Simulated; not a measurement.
Runs of the program on SrC2. Symmetry: I4/mmm, No. 139, tetragonal system. Conventional cell: a = 4.114 Å, b = 4.114 Å, c = 6.766 Å, α = 90.00°, β = 90.00°, γ = 90.00°. Sr (site symmetry 4/mmm) is surrounded by 10 C at 2.79 to 2.97 Å. Around C (site symmetry 4mm) lie 1 C at 1.19 Å.

| level | potentials or basis | cutoff (eV) | basis error allowed | gap on the mesh (eV) | pressure (GPa) | largest force (eV/Å) |
| --- | --- | --- | --- | --- | --- | --- |
| PBEsol | all-electron LAPW, scalar-relativistic | 687 | 0.002 eV/atom | 1.85 | 5.0 | 6.59 |
| PBEsol | all-electron LAPW, inner shells corrected to Dirac's equation | 687 | 0.002 eV/atom | 1.85 | 5.0 | 6.59 |
| PBEsol | all-electron LAPW, non-relativistic | 687 | 0.002 eV/atom | (b) | 5.2 | 6.61 |
| r2SCAN | all-electron LAPW, scalar-relativistic | 685 | 0.002 eV/atom | 2.31 | 5.9 | 5.93 |
| PBEsol | all-electron PAW datasets made for the crystal | 820 | - | 1.85 | 5.0 | 6.59 |
| LDA | all-electron LAPW, scalar-relativistic | 692 | 0.002 eV/atom | 1.82 | 2.5 | (a) |

Alike in all rows: task band structure; no spin polarisation; cell as given; k mesh 9 × 9 × 9; smearing fermi-dirac 0.05 eV.

**Question.** Fill in the values left out.

**Answer.** (a) 6.00; (b) 1.81.

Caveats: forces of over 1 eV/Å show positions far from the minimum, so gaps and moduli don't describe the material at rest; relativity is left out, which matters for the heavier elements (some runs).

A k mesh can miss the band edges, and the runs leave out spin-orbit coupling on Sr.

The runs don't all hold the same shells in valence.

Wall time of the runs with 3 atoms in the input: PBEsol band structure (4 runs), 48 to 64 s each; LDA band structure, 65 s; r2SCAN band structure, 69 s. They ran on 2 threads of various Arm Neoverse and Intel Xeon processors. Launch command of the longest: `dft run input.yaml --threads 2 --pin off --max-ram 6144MiB --backend cpu --events-out ev --progress --plain --runs-dir out`. Each time covers all that its run computed. The hosts were shared, so the times are rough. The program was a development build.
